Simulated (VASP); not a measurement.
# Ti2C (R-3m) in VASP: further runs

One crystal, Ti2C, is run at these levels: LDA; tasks: single point.

Everything below comes from runs of VASP 6.6.1. Logs are shortened: lines on timing, memory, paths and dates and some standing lists are left out, and cuts for length are marked.

## Step 1: Starting point

It takes space group R-3m (No. 166, trigonal). Conventional cell: a = 3.081 Å, b = 3.081 Å, c = 14.441 Å, α = 90.00°, β = 90.00°, γ = 120.00°. Around Ti (site symmetry 3m) lie 3 C at 2.11 Å. Around C (site symmetry -3m) lie 6 Ti at 2.11 Å.

The cell comes from a database or a generator and needn't be the stable form of this composition.

## Step 2: Single point, LDA

INCAR reads:

```
PREC = Accurate ; ENCUT = 400
EDIFF = 1E-6 ; ISMEAR = 0
SIGMA = 0.05 ; LREAL = False
LASPH = True ; NELM = 100
ALGO = Normal ; ISIF = 2
LWAVE = False ; LCHARG = False
GGA = CA ; ADDGRID = False
```

KPOINTS reads:

```
regular mesh
0
Gamma
  2 2 2
```

POSCAR reads:

```
Ti2C
1.0
    1.5406981810      0.8895225095      4.8137698526
   -1.5406981810      0.8895225095      4.8137698526
    0.0000000000     -1.7790450191      4.8137698526
Ti C
2 1
Direct
    0.7450900000      0.7988020000      0.7202090000
    0.2271710000      0.2861310000      0.2134460000
    0.5076900000      0.5134780000      0.4918170000
```

Potentials or basis: VASP PAW LDA potentials, release 64 (Ti_sv, C).

On the command line:

```bash
$ cat potpaw_LDA.64/Ti_sv/POTCAR potpaw_LDA.64/C/POTCAR > POTCAR
$ mpirun -np 1 vasp_std > vasp.out
```

OUTCAR:

```text
PREC = Accurate
   ENCUT = 400
   EDIFF = 1E-6
   ISMEAR = 0
   LREAL = False
   LASPH = True
   NELM = 100
   ISIF = 2
   GGA = CA

 Found      8 irreducible k-points:

 Following reciprocal coordinates:
            Coordinates               Weight
  0.000000  0.000000  0.000000      1.000000
  0.500000  0.000000 -0.000000      1.000000
  0.000000  0.500000 -0.000000      1.000000
 -0.000000 -0.000000  0.500000      1.000000
  0.500000  0.500000 -0.000000      1.000000
  0.500000  0.000000  0.500000      1.000000
   k-points           NKPTS =      8   k-points in BZ     NKDIM =      8   number of bands    NBANDS=     18
   number of dos      NEDOS =    301   number of ions     NIONS =      3
   total plane-waves  NPLWV =  46656
   dimension x,y,z NGX =    36 NGY =   36 NGZ =   36
   dimension x,y,z NGXF=    72 NGYF=   72 NGZF=   72
   ions per type =               2   1
   NGX,Y,Z   is equivalent  to a cutoff of  11.66, 11.66, 11.66 a.u.
   NGXF,Y,Z  is equivalent  to a cutoff of  23.32, 23.32, 23.32 a.u.
 SYSTEM =  unknown system
   PREC   = accura    normal or accurate (medium, high low for compatibility)
   ISTART =      0    job   : 0-new  1-cont  2-samecut
   ICHARG =      2    charge: 1-file 2-atom 10-const
   ISPIN  =      1    spin polarized calculation?
   LNONCOLLINEAR =      F non collinear calculations
   LSORBIT =      F    spin-orbit coupling
   LASPH  =      T    aspherical Exc in radial PAW
   ENCUT  =  400.0 eV  29.40 Ry    5.42 a.u.   8.37  8.37  8.37*2*pi/ulx,y,z
   NELM   =    100;   NELMIN=  2; NELMDL= -5     # of ELM steps
   EDIFF  = 0.1E-05   stopping-criterion for ELM
   LREAL  =      F    real-space projection
   EDIFFG = 0.1E-04   stopping-criterion for IOM
   NSW    =      0    number of steps for IOM
   IBRION =     -1    ionic relax: 0-MD 1-quasi-New 2-CG
   NFREE  =      0    steps in history (QN), initial steepest desc. (CG)
   ISIF   =      2    stress and relaxation
   ISYM   =      2    0-nonsym 1-usesym 2-fastsym
   POTIM  = 0.5000    time-step for ionic-motion
   TEBEG  =    0.0;   TEEND  =   0.0 temperature during run
   PSTRESS=    0.0 pullay stress
   NELECT =      28.0000    total number of electrons
   NUPDOWN=      -1.0000    fix difference up-down
   EMIN   =  10.00;   EMAX   =-10.00  energy-range for DOS
   EFERMI =   0.00;   METHOD = LEGACY
   ISMEAR =     0;   SIGMA  =   0.05  broadening in eV -4-tet -1-fermi 0-gaus
   EFERMI_NEDOS =   21; number of points for ismear=-14 and -15
   IALGO  =     38    algorithm
   IMIX   =      4    mixing-type and parameters
     AMIX     =   0.40;   BMIX     =  1.00
     AMIX_MAG =   1.60;   BMIX_MAG =  1.00
  volume/ion in A,a.u.               =      13.19        89.04
  Fermi-wavevector in a.u.,A,eV,Ry     =   1.458670  2.756487 28.949376  2.127719
  Thomas-Fermi vector in A             =   2.575328
   LORBIT       =      0    0 simple, 1 ext, 2 COOP (PROOUT), +10 PAW based schemes
   GGA     = CA    functional components
   LHFCALC =     F    Hartree Fock is set to
   AEXX    =    0.0000 exact exchange contribution
   IVDW    =     0    specifies the selected vdW correction
   LEPSILON=     F    determine dielectric tensor
   LRPA    =     F    only Hartree local field effects (RPA)
 non-spin polarized calculation
 Gauss-broadening in eV      SIGMA  =   0.05
  energy-cutoff  :      400.00
  volume of cell :       39.58
 maximum number of plane-waves:       720
 NGX is ok and might be reduce to    36
   NGX = 17   NGY = 17   NGZ = 17

 number of electron      28.0000000 magnetization

 Free energy of the ion-electron system (eV)
  ---------------------------------------------------
  ext. energy  EPLUGINS =         0.00000000
  ---------------------------------------------------
  free energy    TOTEN  =       -29.40046964 eV

  energy without entropy =      -29.38901597  energy(sigma->0) =      -29.39474280

 E-fermi :   8.3308     XC(G=0): -12.0914

 val. band max:        8.3200332723   @ k =   0.0000   0.5000  -0.0000
 cond. band min:       8.3315844077   @ k =  -0.0000  -0.0000   0.5000
 fundamental gap:      0.0115511355
 Fermi energy:         8.3307572965

 k-point     1 :       0.0000    0.0000    0.0000
  band No.  band energies     occupation
      1     -48.0858      2.00000
      2     -47.8468      2.00000
      3     -24.9139      2.00000
      4     -24.5852      2.00000
      5     -24.5711      2.00000
      6     -24.3972      2.00000
[... 10 lines left out ...]
     17       9.8857      0.00000
     18       9.9185      0.00000

 k-point     2 :       0.5000    0.0000   -0.0000
  band No.  band energies     occupation
      1     -48.0269      2.00000
      2     -47.8131      2.00000
      3     -24.9277      2.00000
      4     -24.8086      2.00000
      5     -24.6675      2.00000
      6     -24.6057      2.00000
[... 10 lines left out ...]
     17      10.7216      0.00000
     18      10.8197      0.00000

 k-point     3 :       0.0000    0.5000   -0.0000
  band No.  band energies     occupation
      1     -48.0263      2.00000
      2     -47.8140      2.00000
      3     -24.9427      2.00000
      4     -24.7887      2.00000
      5     -24.6578      2.00000
      6     -24.5971      2.00000
[... 10 lines left out ...]
     17      10.7241      0.00000
     18      10.9122      0.00000

 k-point     4 :      -0.0000   -0.0000    0.5000
  band No.  band energies     occupation
      1     -48.0267      2.00000
      2     -47.8134      2.00000
      3     -24.9308      2.00000
      4     -24.8192      2.00000
      5     -24.6600      2.00000
      6     -24.5956      2.00000
[... 10 lines left out ...]
     17      10.7080      0.00000
     18      10.8560      0.00000

 k-point     5 :       0.5000    0.5000   -0.0000
  band No.  band energies     occupation
      1     -48.0280      2.00000
      2     -47.8124      2.00000
      3     -24.9816      2.00000
      4     -24.8980      2.00000
      5     -24.6809      2.00000
      6     -24.5258      2.00000
[... 10 lines left out ...]
     17      10.7765      0.00000
     18      11.0237      0.00000

 k-point     6 :       0.5000    0.0000    0.5000
  band No.  band energies     occupation
      1     -48.0276      2.00000
      2     -47.8130      2.00000
      3     -24.9917      2.00000
      4     -24.8742      2.00000
      5     -24.6803      2.00000
      6     -24.5243      2.00000
[... 10 lines left out ...]
     17      10.8282      0.00000
     18      11.0264      0.00000

 [... further k-points ...]

------------------------ aborting loop because EDIFF is reached ----------------------------------------

  FORCE on cell =-STRESS in cart. coord.  units (eV):
  Direction    XX          YY          ZZ          XY          YZ          ZX
  --------------------------------------------------------------------------------------
  -------------------------------------------------------------------------------------
  Total       -2.6203928     -2.7617910     -0.8312722      0.1332620      0.2611925      0.2979812
  in kB     -106.0634865   -111.7867448    -33.6467203      5.3939366     10.5720746     12.0611416
  external PRESSURE =     -83.8323172 kB  Pullay stress =       0.0000000 kB

 VOLUME and BASIS-vectors are now :
 -----------------------------------------------------------------------------
  energy-cutoff  :      400.00
  volume of cell :       39.58
      direct lattice vectors                 reciprocal lattice vectors
     1.540698181  0.889522510  4.813769853     0.324528195  0.187366441  0.069245798
    -1.540698181  0.889522510  4.813769853    -0.324528195  0.187366441  0.069245798
     0.000000000 -1.779045019  4.813769853     0.000000000 -0.374732882  0.069245798

 POSITION                                       TOTAL-FORCE (eV/Angst)
 -----------------------------------------------------------------------------------
     -0.08275      0.09204     10.89886         0.597515     -0.432484      0.035691
     -0.09084      0.07686      3.49840         0.822270     -0.463756      1.172149
     -0.00892      0.03339      7.28316        -1.419785      0.896240     -1.207840
 -----------------------------------------------------------------------------------
    total drift:                               -0.000039      0.000131      0.000122

  FREE ENERGIE OF THE ION-ELECTRON SYSTEM (eV)
  ---------------------------------------------------
  free  energy   TOTEN  =       -29.4004696367 eV

  energy  without entropy=      -29.3890159708  energy(sigma->0) =      -29.39474280
```

Run time: 10 s. Hardware: 1 thread of AMD EPYC 9R14 (Zen 4), shared host; peak memory 0.13 GiB.

These settings aren't checked as converged: the numbers below hold their error.

What came out:

- Free energy: -29.4005 eV
- Largest force: 2.068 eV/Å
- Band gap on the k mesh: none (metal or under the smearing width)

Caveat: the k mesh is coarse (spacing up to 1.20 Å⁻¹), so the values aren't converged; the cutoff is under 1.25 times the usual one of these potentials, so pressure, stress and relaxed cells hold a basis-set (Pulay) error.

## Step 3: Single point, LDA

INCAR, as its differences from that of step 2:

```diff
@@ -1,2 +1,2 @@
-PREC = Accurate ; ENCUT = 400
+PREC = Accurate ; ENCUT = 460
 EDIFF = 1E-6 ; ISMEAR = 0
```

KPOINTS is that of step 2.

POSCAR reads:

```
Ti2C
1.0
    1.5406981810      0.8895225095      4.8137698526
   -1.5406981810      0.8895225095      4.8137698526
    0.0000000000     -1.7790450191      4.8137698526
Ti C
2 1
Direct
    0.7545021700      0.7545021700      0.7545021700
    0.2454978300      0.2454978300      0.2454978300
    0.5000000000      0.5000000000      0.5000000000
```

Potentials or basis: VASP PAW LDA potentials, release 64 (Ti_sv, C).

On the command line:

```bash
$ cat potpaw_LDA.64/Ti_sv/POTCAR potpaw_LDA.64/C/POTCAR > POTCAR
$ mpirun -np 1 vasp_std > vasp.out
```

OUTCAR:

```text
PREC = Accurate
   ENCUT = 460
   EDIFF = 1E-6
   ISMEAR = 0
   LREAL = False
   LASPH = True
   NELM = 100
   ISIF = 2
   GGA = CA

 Found      4 irreducible k-points:

 Following reciprocal coordinates:
            Coordinates               Weight
  0.000000  0.000000  0.000000      1.000000
  0.500000  0.000000 -0.000000      3.000000
  0.500000  0.500000 -0.000000      3.000000
  0.500000  0.500000  0.500000      1.000000
   k-points           NKPTS =      4   k-points in BZ     NKDIM =      4   number of bands    NBANDS=     18
   number of dos      NEDOS =    301   number of ions     NIONS =      3
[... 161 lines left out ...]
  --------------------------------------------------------------------------------------
  -------------------------------------------------------------------------------------
  Total       -3.8029551     -3.8029551     -0.7626048      0.0000000      0.0000000     -0.0000000
  in kB     -153.9290867   -153.9290867    -30.8673258      0.0000000      0.0000000     -0.0000000
  external PRESSURE =    -112.9084997 kB  Pullay stress =       0.0000000 kB

 VOLUME and BASIS-vectors are now :
 -----------------------------------------------------------------------------
  energy-cutoff  :      460.00
  volume of cell :       39.58
      direct lattice vectors                 reciprocal lattice vectors
     1.540698181  0.889522510  4.813769853     0.324528195  0.187366441  0.069245798
    -1.540698181  0.889522510  4.813769853    -0.324528195  0.187366441  0.069245798
     0.000000000 -1.779045019  4.813769853     0.000000000 -0.374732882  0.069245798

 POSITION                                       TOTAL-FORCE (eV/Angst)
 -----------------------------------------------------------------------------------
      0.00000     -0.00000     10.89600         0.000000      0.000000     -0.234438
      0.00000     -0.00000      3.54531         0.000000     -0.000000      0.234438
      0.00000     -0.00000      7.22065         0.000000     -0.000000     -0.000000
 -----------------------------------------------------------------------------------
    total drift:                               -0.000000      0.000000     -0.000000

  FREE ENERGIE OF THE ION-ELECTRON SYSTEM (eV)
  ---------------------------------------------------
  free  energy   TOTEN  =       -29.5490672879 eV

  energy  without entropy=      -29.5364976419  energy(sigma->0) =      -29.54278246
```

OSZICAR:

```text
N       E                     dE             d eps       ncg     rms          rms(c)
DAV:   1     0.289808966869E+03    0.28981E+03   -0.14902E+04   144   0.178E+03
DAV:   2     0.873638680969E-01   -0.28972E+03   -0.28587E+03   144   0.492E+02
DAV:   3    -0.357412861265E+02   -0.35829E+02   -0.35628E+02   260   0.147E+02
DAV:   4    -0.374367814653E+02   -0.16955E+01   -0.16945E+01   192   0.319E+01
DAV:   5    -0.375202664328E+02   -0.83485E-01   -0.83478E-01   232   0.524E+00    0.207E+01
DAV:   6    -0.299140098362E+02    0.76063E+01   -0.71656E+01   198   0.690E+01    0.596E+00
DAV:   7    -0.295732424553E+02    0.34077E+00   -0.39556E+00   200   0.183E+01    0.341E+00
DAV:   8    -0.295501537943E+02    0.23089E-01   -0.29972E-01   208   0.447E+00    0.658E-01
DAV:   9    -0.295483607133E+02    0.17931E-02   -0.51716E-02   198   0.170E+00    0.425E-01
DAV:  10    -0.295490448789E+02   -0.68417E-03   -0.73997E-03   184   0.970E-01    0.734E-02
DAV:  11    -0.295490703513E+02   -0.25472E-04   -0.30683E-04   240   0.176E-01    0.255E-02
DAV:  12    -0.295490703152E+02    0.36041E-07   -0.33999E-05   200   0.528E-02    0.808E-03
DAV:  13    -0.295490673719E+02    0.29433E-05   -0.11831E-05   144   0.319E-02    0.190E-03
DAV:  14    -0.295490672879E+02    0.84042E-07   -0.67905E-07    92   0.968E-03
   1 F= -.29549067E+02 E0= -.29542782E+02  d E =-.125696E-01
```

It took 6.7 s on 1 thread of AMD EPYC 9R14 (Zen 4), shared host; peak memory 0.13 GiB.

These settings aren't checked as converged: the numbers below hold their error.

Results:

```yaml
Free_energy: -29.5491 eV
Pressure: -11.3 GPa
Largest_force: 0.234 eV/Å
Band_gap_on_the_k_mesh: none (metal or under the smearing width)
```

Caveat: the k mesh is coarse (spacing up to 1.20 Å⁻¹), so the values aren't converged; the cutoff is under 1.25 times the usual one of these potentials, so pressure, stress and relaxed cells hold a basis-set (Pulay) error.

## Step 4: The reference run

An earlier run on the cell as given: functional PBE; potentials or basis VASP PAW PBE potentials, release 64 (Ti_sv, C); cutoff 520 eV; k mesh 10 × 10 × 10; occupations fermi-dirac, width 0.05 eV; no spin polarisation.

- Pressure: 0.7 GPa
- Largest force: 0.043 eV/Å
- Band gap on the k mesh: none (metal or under the smearing width)
